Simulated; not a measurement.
Symmetry broken, then relaxed in BaHI

The calculation used an electronic-structure code, DFT PBEsol, scalar-relativistic, plane waves, PAW. Settings: plane waves to 420 eV, k-mesh 6×6×4 (Γ-centred), Gaussian smearing 0.05 eV. No spin polarisation. Energies are free energies at this smearing, counted from the undisturbed cell; pressure is positive in compression.

Reference structure (relaxed at this level; it needn't be the usual structure):

```
Ba H I
1.0
     4.66583    0.00000    0.00000
     0.00000    4.66583    0.00000
     0.00000    0.00000    7.54980
Ba H I
2 2 2
Direct
  0.00000 0.50000 0.17279
  0.50000 0.00000 0.82721
  0.00000 0.00000 0.00000
  0.50000 0.50000 0.00000
  0.00000 0.50000 0.66060
  0.50000 0.00000 0.33940
```

The atoms are displaced (Å, in the unstrained cell):

```
atom ux uy uz
 Ba1   0.110   0.111  -0.239
 Ba2  -0.016  -0.047  -0.010
  H3  -0.067  -0.066  -0.244
  H4   0.034   0.048   0.187
  I5  -0.071   0.054   0.179
  I6   0.011  -0.100   0.127
```

The atoms are then relaxed in that fixed cell.

Task: Does the relaxation return to the undisturbed structure?

Result: Yes (up to a choice of domain or origin): same space group and volume, and an energy 0.0 meV/atom from it. The disturbance itself cost 57.7 meV/atom. The final space group reads P4/nmm (tolerance 0.05 Å) and the volume changes by 0.00 %.

Final structure:

```
Ba H I
1.0
     4.66583    0.00000    0.00000
     0.00000    4.66583    0.00000
     0.00000    0.00000    7.54980
Ba H I
2 2 2
Direct
  0.99997 0.50002 0.17269
  0.50003 0.99999 0.82731
  0.00001 0.00004 0.99991
  0.50001 0.49999 0.00003
  0.99999 0.50003 0.66085
  0.50000 0.99994 0.33921
```

The relaxation, step by step (energy from the first step):

| step | ΔE (meV/atom) | largest force component (eV/Å) | pressure (GPa) |
| --- | --- | --- | --- |
| 1 | 0.0 | 0.905 | n/a |
| 2 | -44.3 | 0.299 | n/a |
| 3 | -57.6 | 0.013 | n/a |
| 4 | -57.6 | 0.013 | n/a |
| 5 | -57.7 | 0.003 | n/a |

Cost: 3 runs of about 6.5 core-minutes in all, on Intel Xeon Processor @ 2.50GHz (Skylake/Cascade Lake) (shared hosts).